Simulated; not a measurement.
# CaZn2As2 single point

The input, for the program (plane waves, PAW):

```yaml
crystal:
  lattice:
    - [4.134033, 0.0, 0.0]
    - [-2.067017, 3.58018, 0.0]
    - [0.0, 0.0, 6.962896]
  atoms:
    - { symbol: As, position: [0.3333, 0.6667, 0.2583] }
    - { symbol: As, position: [0.6667, 0.3333, 0.7417] }
    - { symbol: Ca, position: [0.0, 0.0, 0.0] }
    - { symbol: Zn, position: [0.3333, 0.6667, 0.6303] }
    - { symbol: Zn, position: [0.6667, 0.3333, 0.3697] }
  symmetry: { tolerance: 0.0003 }
kpoints:
  mp_grid: { grid: [7, 7, 4], shift: [0, 0, 0] }
  band_path:
    path:
      - [0.0, 0.0, 0.0]
      - [0.5, 1.1e-07, 0.0]
      - [0.33333333, 0.33333344, 0.0]
      - [0.0, 0.0, 0.0]
      - [0.0, 0.0, 0.5]
      - [0.5, 1.1e-07, 0.5]
      - [0.33333333, 0.33333344, 0.5]
      - [0.0, 0.0, 0.5]
      - [0.5, 1.1e-07, 0.5]
      - [0.5, 1.1e-07, 0.0]
      - [0.33333333, 0.33333344, 0.5]
    npoints: 6
magnetization:
  spin_polarized: false
scf:
  occupations: { method: fermi_dirac }
  lower_state_search: "off"
  max_iter: 200
hamiltonian:
  pseudopotentials: { kind: paw }
  xc: r2scan
basis:
  ecutwfc: 500
  fft_grid_basis: typed
output:
  forces: true
  stress: true
  eigenvalues: true
  bader: true
  populations: true
  elf: true
  write_potential: true
  volumetric_format: npy
  dos:
    e_range: [-12, 8]
    de: 0.05
    projected: { site_lists: { As: [As], Ca: [Ca], Zn: [Zn] } }
checkpoint:
  read: saved_state
```

The saved state is an earlier solution for the same cell, perhaps on another mesh. 

Excerpt of what it printed:

```
Warning: the atoms were moved onto the symmetric positions of the space group found under crystal.symmetry.tolerance 3.0e-4 (fractional; no operation is sought that the atoms, as they stand in a round, miss by more than twice it, and no atom is moved by as much as it), and the run uses the moved positions.
Pseudopotentials: kind: paw
Pseudopotential: As, paw, valence charge 15, recommended cutoff 500 eV (meta_gga), As.paw
Pseudopotential: Ca, paw, valence charge 10, recommended cutoff 500 eV (meta_gga), Ca.paw
Pseudopotential: Zn, paw, valence charge 12, recommended cutoff 500 eV (meta_gga), Zn.paw
Functional definition: r2SCAN
  exchange = r2scan_x(k0 = k0, k1 = k1, a1 = a1)
  correlation = r2scan_c
Crystal: 5 atoms, lattice volume = 103.055 Å³
Basis set: ecut = 500 eV, 2623 PW (Γ), exchange–correlation on 128×128×216 points (64 copies of the dense FFT grid, shifted against one another)
Bands: 39, of which v1, the nominal top of the filled ones, is band 32 counted from 1 (31 counted from 0)
Symmetry: 12 space group operations
Space group: P-3m1 (ITA 164), of the structure as read, at distance tolerance 1.4e-3 Å
k-points: 28 of 196
Initial density: read from a saved state, or passed on in memory by an earlier SCF of this step, an earlier step, the calling program or the single point that the run made first
Functional: x = r2scan, c = r2scan; τ floored in thin density (d = 2e-4 eV/Å³)
Free energy (F): -18206.1969 eV
Harris-Foulkes:  -18206.1969 eV  (|F-HF|=3.94e-8)
Internal energy: -18206.1964 eV  (E = F + TS)
E sigma→0 (E₀):  -18206.1966 eV
Entropy (-TS):   -0.0005 eV (-0.099 meV/atom)
Fermi energy:    9.8412 eV
--- Per-component energies (eV) ---
  E_band       = -568.4089
  E_kinetic    = 748.2954
  E_local      = -7923.1925  (includes V_loc(G=0)·N_el)
  E_nonlocal   = -43.0667
  E_hartree    = 3767.9361
  E_xc         = -535.2996
  E_vxc        = -472.6866  (∫ρ·V_xc dr)
  E_paw        = -8258.0432  (= ΣΔE_a)
  E_vpaw       = -439.9166  (= ΣTr[D̂ρ^β])
  E_aug_tail   = -0.0001  (compensation charges beyond the density's cutoff)
  E_vtau       = 26.2898  (kinetic-family band-sum trace: ∫τ·v_τ [+ j·A + Jᵃ·Aᵃ] dr)
  E_ewald      = -5959.3250
  E_core_change = -3.5007  (= ΣΔE_core)
  E_smearing   = -0.0005  (= −TS)
--- Stress (GPa, compression-positive) ---
        0.6259       0.0000       0.0000
        0.0000       0.6259       0.0000
        0.0000       0.0000       0.5331
  P = ⅓ Tr σ = 0.5949 GPa (5.949 kbar)
```

Origin: a database entry at a rescaled volume.

Time and hardware: the run behind this (5 atoms in its input) took 45 s of wall time on one thread (processor not recorded). The program was a development build.
